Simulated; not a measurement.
Relaxed bulk InGaAs2:

```cif
data_structure
_symmetry_space_group_name_H-M 'P-4m2'
_symmetry_Int_Tables_number 115
_cell_length_a 4.1441
_cell_length_b 4.1441
_cell_length_c 5.9040
_cell_angle_alpha 90.000
_cell_angle_beta 90.000
_cell_angle_gamma 90.000
_cell_volume 101.39
loop_
_atom_site_label
_atom_site_type_symbol
_atom_site_symmetry_multiplicity
_atom_site_Wyckoff_symbol
_atom_site_fract_x
_atom_site_fract_y
_atom_site_fract_z
_atom_site_occupancy
In1 In 1 d 0.00000 0.00000 0.50000 1
Ga1 Ga 1 b 0.50000 0.50000 0.00000 1
As1 As 2 g 0.50000 0.00000 0.76971 1
```

Miller indices refer to the conventional cell of P-4m2 (No. 115), a = 4.144 Å, b = 4.144 Å, c = 5.904 Å, α = 90.00°, β = 90.00°, γ = 90.00°.

Consider the (110) slab of 7 planes, 8.8 Å thick with 15 Å of vacuum as cut; outer planes InGa (top) and InGa (bottom), all atoms relaxed.

All numbers below come from an electronic-structure code, DFT PBEsol, scalar-relativistic, plane waves, PAW. Plane waves to 420 eV, a k mesh through Γ of 6×6×1 on the computed 14-atom cell and Gaussian smearing (0.10 eV); no spin polarisation. A dipole correction removes the field between periodic images along c.

The slab isn't stoichiometric (In2Ga2As3), so its surface energy depends on the chemical potentials and isn't given. The work function read from the bulk's Fermi level differs by 0.16 eV, so the slab's middle doesn't match the bulk reference (too thin, or relaxed to another structure or magnetic state).

(1) Give the work function.

(2) The top two planes lie 1.465 Å apart in the bulk. How does relaxation change this?

Results:

(1) 4.06 eV.

(2) The spacing becomes 1.537 Å (+4.9 %), and the top plane rumples by 0.848 Å.

Timing: 7 of the runs behind this took 4.8 s to 47 min of wall time each (median 41 s), on 1 to 4 threads of various Arm Neoverse and Intel Xeon processors (where recorded). For example: PBEsol single point (2 runs, 4 to 14 atoms), 11 s to 6 min each on 1 to 2 threads; PBEsol cell relaxation (4 atoms), 3.7 min on one thread; PBEsol relaxation (14 atoms), 47 min on one thread. This isn't a like-for-like benchmark. Some hosts were shared, and the program was a development build.
